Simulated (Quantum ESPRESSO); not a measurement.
# Rh in Quantum ESPRESSO: the effect of functional

The system is Rh.

```xyz
1
Lattice="0.0000 1.8979 1.8979 1.8979 0.0000 1.8979 1.8979 1.8979 0.0000" Properties=species:S:1:pos:R:3 pbc="T T T"
Rh    0.0000    0.0000    0.0000
```

Alike in all runs:

| Property | Result |
| --- | --- |
| Program | Quantum ESPRESSO 7.5 |
| Task | band structure |
| Potentials or basis | SG15 PBE 1.2 |
| Cutoff | 952 eV |
| Density cutoff | 3810 eV |
| k mesh | 12 × 12 × 12 |
| Occupations | fermi-dirac, width 0.05 eV |
| Spin | no spin polarisation |

Question: One run gave: pressure -11.3 GPa. Which functional did it use?
A. PBEsol
B. RPBE
C. PBE
D. EV93PW91
E. LDA

Answer: E.

| functional | pressure (GPa) |
| --- | --- |
| LDA | -11.3 |
| PBEsol | -4.2 |
| PBE | 7.3 |
| RPBE | 12.8 |
| AM05 | -5.7 |
| EV93PW91 | 36.2 |

Caveats: the potentials were made for another functional, which shifts forces and pressure (some runs); the potentials were made for a functional far from this one (some runs); the pressure on the cell as given is tens of GPa (some runs).

Wall-clock times: PBEsol band structure, 23 s; AM05 band structure, 23 s; PBE band structure, 23 s; RPBE band structure, 23 s; EV93PW91 band structure, 23 s; LDA band structure, 24 s. They ran on one thread of Arm Neoverse V1. Each time covers all that its run computed. The hosts were shared with other jobs, which can slow a run.
